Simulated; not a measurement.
Crystal: YSi.

```xyz
4
Lattice="2.1433 -5.2838 0.0000 2.1433 5.2838 0.0000 0.0000 0.0000 3.8337" Properties=species:S:1:pos:R:3 pbc="T T T"
Y     2.1433   -3.7977    0.9584
Y     2.1433    3.7977    2.8752
Si    2.1433   -0.7981    0.9584
Si    2.1433    0.7981    2.8752
```

The cell is a database's computed one.

Base run:

- Program: an electronic-structure code
- Functional: PBEsol
- Potentials or basis: built-in PAW
- Cutoff: 420 eV
- Density cutoff: 1680 eV
- k mesh: 7 × 7 × 7
- Occupations: fermi-dirac, width 0.05 eV
- Spin: no spin polarisation
- Hubbard terms: Y d U = 8 eV

Its results: band gap on the k mesh none (metal or under the smearing width); pressure 9.6 GPa; largest force 0.393 eV/Å.

The run is repeated on the same cell with these changes: hubbard terms from Y d U = 8 eV to none; hubbard projectors from ortho-atomic (the default) to none. What comes out?

Band gap on the k mesh none (metal or under the smearing width); pressure -2.7 GPa; largest force 0.069 eV/Å.

Caveats: the PAW data sets come from PBE, with cores solved anew for the run's functional, which leaves a small shift of forces and pressure; U without spin polarisation on a metal has little footing (some runs); the U is typed as a test and isn't derived for this compound (some runs).

Not every run made on this cell is shown here.

Wall times with 4 atoms in the input: PBEsol band structure, 4.7 s on 2 threads of Intel Xeon Platinum 8488C (Sapphire Rapids); PBEsol+U band structure, 23 s on 2 threads of Intel Xeon at 2.5 GHz (Skylake/Cascade Lake). This isn't a like-for-like benchmark. The hosts were shared with other jobs. The program was a development build.
